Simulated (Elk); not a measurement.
## Band structure of Na

```yaml
crystal:
  lattice:
    - [3.68877, 0.00000, 0.00000]
    - [-1.84439, 3.19457, 0.00000]
    - [0.00000, 0.00000, 6.26919]
  atoms:
    - { symbol: Na, position: [0.33333, 0.66667, 0.25000] }
    - { symbol: Na, position: [0.66667, 0.33333, 0.75000] }
```

Atom numbers follow the list: Na1, Na2.

The cell is the one relaxed in the Materials Project (mp-10172), not relaxed further here; entries there can be hypothetical.

Computed with DFT, PBE, all-electron APW+lo, Dirac cores, scalar-relativistic bands in Elk 11.2.3 with local patches.

Settings: a Γ-centred 10×10×6 k mesh, Fermi–Dirac smearing of 0.0816 eV, R·Kmax = 8 on the mean sphere radius, lmax = 10, no spin polarisation; Elk's stock basis has no local orbital for empty d or f shells, so empty levels can lie too high; no run of a second program bears this one out, and levels, gaps and moments can depend on Elk's basis and start.

Points in fractions of the reciprocal vectors of this cell: Γ (0, 0, 0), M (0.5, 0, 0), K (0.333, 0.333, 0), A (0, 0, 0.5), L (0.5, 0, 0.5), H (0.333, 0.333, 0.5). The path joins them by straight lines in the order Γ–M–K–Γ–A–L–H–A–L; legs that retrace an earlier one aren't tabulated. Energies are in eV from the Fermi level.

(1) Metal or insulator at this level of theory?

(2) Tabulate bands 5 to 12, counted from the lowest band of the run, along the path.

## Answers

(1) No gap opens: metallic or semimetallic.

(2) 
```json
{"k (1/Å)": "0.00", "point": "Γ", "band 5": "-24.87", "band 6": "-24.86", "band 7": "-24.86", "band 8": "-24.86", "band 9": "-3.26", "band 10": "0.41", "band 11": "0.75", "band 12": "10.40"}
{"k (1/Å)": "0.20", "point": "", "band 5": "-24.87", "band 6": "-24.87", "band 7": "-24.87", "band 8": "-24.86", "band 9": "-3.11", "band 10": "0.55", "band 11": "0.90", "band 12": "8.25"}
{"k (1/Å)": "0.39", "point": "", "band 5": "-24.88", "band 6": "-24.87", "band 7": "-24.87", "band 8": "-24.86", "band 9": "-2.65", "band 10": "0.96", "band 11": "1.34", "band 12": "5.98"}
{"k (1/Å)": "0.59", "point": "", "band 5": "-24.88", "band 6": "-24.87", "band 7": "-24.87", "band 8": "-24.87", "band 9": "-1.90", "band 10": "1.64", "band 11": "2.02", "band 12": "3.97"}
{"k (1/Å)": "0.79", "point": "", "band 5": "-24.88", "band 6": "-24.88", "band 7": "-24.87", "band 8": "-24.87", "band 9": "-0.87", "band 10": "1.89", "band 11": "2.60", "band 12": "3.26"}
{"k (1/Å)": "0.98", "point": "M", "band 5": "-24.88", "band 6": "-24.88", "band 7": "-24.87", "band 8": "-24.87", "band 9": "0.35", "band 10": "0.49", "band 11": "3.82", "band 12": "3.85"}
{"k (1/Å)": "1.13", "point": "", "band 5": "-24.88", "band 6": "-24.88", "band 7": "-24.87", "band 8": "-24.87", "band 9": "0.42", "band 10": "0.56", "band 11": "3.89", "band 12": "3.92"}
{"k (1/Å)": "1.27", "point": "", "band 5": "-24.88", "band 6": "-24.88", "band 7": "-24.88", "band 8": "-24.87", "band 9": "0.64", "band 10": "0.79", "band 11": "3.86", "band 12": "4.11"}
{"k (1/Å)": "1.41", "point": "", "band 5": "-24.89", "band 6": "-24.88", "band 7": "-24.88", "band 8": "-24.87", "band 9": "1.00", "band 10": "1.16", "band 11": "2.76", "band 12": "4.48"}
{"k (1/Å)": "1.55", "point": "K", "band 5": "-24.89", "band 6": "-24.88", "band 7": "-24.87", "band 8": "-24.87", "band 9": "1.43", "band 10": "1.66", "band 11": "1.66", "band 12": "4.97"}
{"k (1/Å)": "1.74", "point": "", "band 5": "-24.88", "band 6": "-24.88", "band 7": "-24.88", "band 8": "-24.87", "band 9": "0.15", "band 10": "2.41", "band 11": "2.46", "band 12": "3.58"}
{"k (1/Å)": "1.93", "point": "", "band 5": "-24.88", "band 6": "-24.88", "band 7": "-24.87", "band 8": "-24.87", "band 9": "-1.05", "band 10": "2.43", "band 11": "2.66", "band 12": "3.56"}
{"k (1/Å)": "2.12", "point": "", "band 5": "-24.88", "band 6": "-24.87", "band 7": "-24.87", "band 8": "-24.87", "band 9": "-2.00", "band 10": "1.55", "band 11": "1.94", "band 12": "4.97"}
{"k (1/Å)": "2.31", "point": "", "band 5": "-24.88", "band 6": "-24.87", "band 7": "-24.87", "band 8": "-24.86", "band 9": "-2.70", "band 10": "0.92", "band 11": "1.29", "band 12": "6.63"}
{"k (1/Å)": "2.50", "point": "", "band 5": "-24.87", "band 6": "-24.87", "band 7": "-24.87", "band 8": "-24.86", "band 9": "-3.12", "band 10": "0.54", "band 11": "0.89", "band 12": "8.52"}
{"k (1/Å)": "2.69", "point": "Γ", "band 5": "-24.87", "band 6": "-24.86", "band 7": "-24.86", "band 8": "-24.86", "band 9": "-3.26", "band 10": "0.41", "band 11": "0.75", "band 12": "10.40"}
{"k (1/Å)": "2.85", "point": "", "band 5": "-24.87", "band 6": "-24.87", "band 7": "-24.86", "band 8": "-24.86", "band 9": "-3.15", "band 10": "-0.58", "band 11": "1.93", "band 12": "8.96"}
{"k (1/Å)": "3.02", "point": "", "band 5": "-24.87", "band 6": "-24.87", "band 7": "-24.87", "band 8": "-24.87", "band 9": "-2.82", "band 10": "-1.53", "band 11": "3.44", "band 12": "6.99"}
{"k (1/Å)": "3.19", "point": "A", "band 5": "-24.87", "band 6": "-24.87", "band 7": "-24.87", "band 8": "-24.87", "band 9": "-2.28", "band 10": "-2.28", "band 11": "5.13", "band 12": "5.13"}
{"k (1/Å)": "3.35", "point": "", "band 5": "-24.87", "band 6": "-24.87", "band 7": "-24.87", "band 8": "-24.87", "band 9": "-2.17", "band 10": "-2.17", "band 11": "5.22", "band 12": "5.22"}
{"k (1/Å)": "3.52", "point": "", "band 5": "-24.87", "band 6": "-24.87", "band 7": "-24.87", "band 8": "-24.87", "band 9": "-1.86", "band 10": "-1.86", "band 11": "5.46", "band 12": "5.46"}
{"k (1/Å)": "3.68", "point": "", "band 5": "-24.87", "band 6": "-24.87", "band 7": "-24.87", "band 8": "-24.87", "band 9": "-1.35", "band 10": "-1.35", "band 11": "5.48", "band 12": "5.48"}
{"k (1/Å)": "3.84", "point": "", "band 5": "-24.87", "band 6": "-24.87", "band 7": "-24.87", "band 8": "-24.87", "band 9": "-0.64", "band 10": "-0.64", "band 11": "4.08", "band 12": "4.08"}
{"k (1/Å)": "4.01", "point": "", "band 5": "-24.87", "band 6": "-24.87", "band 7": "-24.87", "band 8": "-24.87", "band 9": "0.25", "band 10": "0.25", "band 11": "2.66", "band 12": "2.66"}
{"k (1/Å)": "4.17", "point": "L", "band 5": "-24.87", "band 6": "-24.87", "band 7": "-24.87", "band 8": "-24.87", "band 9": "1.13", "band 10": "1.13", "band 11": "1.61", "band 12": "1.61"}
{"k (1/Å)": "4.31", "point": "", "band 5": "-24.88", "band 6": "-24.88", "band 7": "-24.87", "band 8": "-24.87", "band 9": "1.20", "band 10": "1.20", "band 11": "1.69", "band 12": "1.69"}
{"k (1/Å)": "4.46", "point": "", "band 5": "-24.88", "band 6": "-24.88", "band 7": "-24.87", "band 8": "-24.87", "band 9": "1.41", "band 10": "1.41", "band 11": "1.91", "band 12": "1.91"}
{"k (1/Å)": "4.60", "point": "", "band 5": "-24.88", "band 6": "-24.88", "band 7": "-24.87", "band 8": "-24.87", "band 9": "1.75", "band 10": "1.75", "band 11": "2.23", "band 12": "2.23"}
{"k (1/Å)": "4.74", "point": "H", "band 5": "-24.89", "band 6": "-24.89", "band 7": "-24.87", "band 8": "-24.87", "band 9": "2.18", "band 10": "2.18", "band 11": "2.32", "band 12": "2.32"}
{"k (1/Å)": "4.93", "point": "", "band 5": "-24.88", "band 6": "-24.88", "band 7": "-24.87", "band 8": "-24.87", "band 9": "1.06", "band 10": "1.06", "band 11": "3.13", "band 12": "3.13"}
{"k (1/Å)": "5.12", "point": "", "band 5": "-24.88", "band 6": "-24.88", "band 7": "-24.87", "band 8": "-24.87", "band 9": "-0.11", "band 10": "-0.11", "band 11": "4.27", "band 12": "4.27"}
{"k (1/Å)": "5.31", "point": "", "band 5": "-24.87", "band 6": "-24.87", "band 7": "-24.87", "band 8": "-24.87", "band 9": "-1.05", "band 10": "-1.05", "band 11": "5.64", "band 12": "5.64"}
{"k (1/Å)": "5.50", "point": "", "band 5": "-24.87", "band 6": "-24.87", "band 7": "-24.87", "band 8": "-24.87", "band 9": "-1.73", "band 10": "-1.73", "band 11": "5.57", "band 12": "5.57"}
{"k (1/Å)": "5.69", "point": "", "band 5": "-24.87", "band 6": "-24.87", "band 7": "-24.87", "band 8": "-24.87", "band 9": "-2.14", "band 10": "-2.14", "band 11": "5.25", "band 12": "5.25"}
{"k (1/Å)": "5.87", "point": "A", "band 5": "-24.87", "band 6": "-24.87", "band 7": "-24.87", "band 8": "-24.87", "band 9": "-2.28", "band 10": "-2.28", "band 11": "5.13", "band 12": "5.13"}
```

Time and hardware: the Elk run behind this (2 atoms in its input) took 52 s of wall time on one thread (processor not recorded).
